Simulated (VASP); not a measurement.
Here is a VASP 6.6.1 calculation.

INCAR

```
PREC     = Accurate       # precision mode
ENCUT    = 520            # plane-wave cutoff, eV
EDIFF    = 1E-6           # SCF threshold, eV
ISMEAR   = 0              # smearing method
SIGMA    = 0.1            # smearing width, eV
LREAL    = False          # projectors in reciprocal space
LASPH    = True           # aspherical terms in the spheres
NELM     = 100            # most SCF steps
ALGO     = Normal         # electronic algorithm
ISIF     = 2              # what is computed and relaxed
LWAVE    = False          # write WAVECAR
LCHARG   = False          # write CHGCAR
GGA      = PE             # functional
NBANDS   = 18             # bands
```

File KPOINTS:

```
regular mesh
0
Gamma
  14 14 14
```

The input POSCAR:

```
CuPd
1.0
    3.0143378005      0.0000000000      0.0000000000
    0.0000000000      3.0143378005      0.0000000000
    0.0000000000      0.0000000000      3.0143378005
Cu Pd
1 1
Direct
    0.0000000000      0.0000000000      0.0000000000
    0.5000000000      0.5000000000      0.5000000000
```

Potentials or basis: VASP PAW PBE potentials, release 64 (Cu, Pd).

The run is started by

```bash
$ cat potpaw_PBE.64/Cu/POTCAR potpaw_PBE.64/Pd/POTCAR > POTCAR
$ mpirun -np 1 vasp_std > vasp.out
```

(1) Estimate the band gap on the k mesh.

(2) Predict the pressure.

## Answers

(1) none (metal or under the smearing width).

(2) 0.2 GPa.

Timing: the PBE single point behind this (2 atoms in its input) took 17 s of wall time on one MPI rank of Intel Xeon 6975P-C (Granite Rapids). The host was shared with other jobs.
